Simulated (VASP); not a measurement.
Wanted: the native input for a VASP 6.6.1 run.

| Quantity | Value |
| --- | --- |
| Task | single point |
| Functional | PBE |
| Potentials or basis | VASP PAW PBE potentials, release 64 (S, Hf_pv, Se) |
| Cutoff | 750 eV |
| k mesh | 11 × 11 × 1 |
| Occupations | gaussian, width 0.05 eV |
| Spin | no spin polarisation |
| Vacuum (Å) | 22 |
| Dipole correction | yes |
| Further INCAR settings | ALGO = Normal; EDIFF = 1e-08; NBANDS = 22 |

The structure of HfSeS lies in POSCAR:

```
HfSeS
1.0
    3.7020407700      0.0000000000      0.0000000000
   -1.8510203800      3.2060613500      0.0000000000
    0.0000000000      0.0000000000     24.9724983238
S Hf Se
1 1 1
Direct
    0.6666666667      0.3333333333      0.4419789486
    0.0000000000      0.0000000000      0.4970112279
    0.3333333333      0.6666666667      0.5610098235
```

The input as run:

INCAR

```
PREC = Accurate
ENCUT = 750
EDIFF = 1E-8
ISMEAR = 0
SIGMA = 0.05
LREAL = F
LASPH = T
NELM = 120
ALGO = Normal
ISIF = 2
LWAVE = F
LCHARG = F
LDIPOL = T
IDIPOL = 3
DIPOL = 0.5 0.5 0.500
GGA = PE
NBANDS = 22
LVHAR = T
LVACPOTAV = T
```

KPOINTS

```
Automatic mesh
0
Gamma
  11 11 1
```

Potentials or basis: VASP PAW PBE potentials, release 64 (S, Hf_pv, Se).

Launch:

```bash
$ cat potpaw_PBE.64/S/POTCAR potpaw_PBE.64/Hf_pv/POTCAR potpaw_PBE.64/Se/POTCAR > POTCAR
$ mpirun -np 1 vasp_std > vasp.out
```

Results of the run:

The largest force is 0.311 eV/Å, the band gap on the k mesh is 0.91 eV, indirect (least direct gap 1.65 eV) and the ionisation potential of the upper face is 5.84 eV.

Caveat: spin-orbit coupling is left out, which moves the levels of the heavy elements.

Wall time 5.6 min on 1 thread of Intel(R) Xeon(R) Platinum 8259CL CPU @ 2.50GHz (Skylake/Cascade Lake) (shared host), peak memory 0.7 GiB.
